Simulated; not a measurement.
**CuPd: the effect of functional**

Crystal: CuPd.

```
Pd Cu
1.0
     1.32692    0.76610    4.13283
    -1.32692    0.76610    4.13283
     0.00000   -1.53220    4.13283
Pd Cu
1 1
Direct
  0.50000 0.50000 0.50000
  0.00000 0.00000 0.00000
```

The cell comes from a database or a generator and needn't be the stable form of this composition.

The cell isn't the ideal one: volume scaled by 0.94.

Alike in all runs:

| Item | Value |
| --- | --- |
| Program | unnamed code |
| Task | single point |
| Potentials or basis | all-electron LAPW, scalar-relativistic |
| Cutoff | 300 eV (chosen from the basis error) |
| Basis error allowed | 0.001 eV/atom |
| k mesh | 11 × 11 × 11 |
| Occupations | fermi-dirac, width 0.05 eV |
| Spin | no spin polarisation |

**Question.** One run gave: pressure 11.7 GPa. Which functional did it use?
A. LDA
B. r2SCAN
C. PBEsol

**Answer.** B.

| functional | pressure (GPa) |
| --- | --- |
| LDA | 1.5 |
| PBEsol | 8.0 |
| r2SCAN | 11.7 |

Wall times with 2 atoms in the input: LDA single point, 55 s; PBEsol single point, 63 s; r2SCAN single point, 65 s. They ran on one thread of Intel Xeon at 2.7 GHz. Each time covers all that its run computed. The hosts were shared, and the program was a development build.
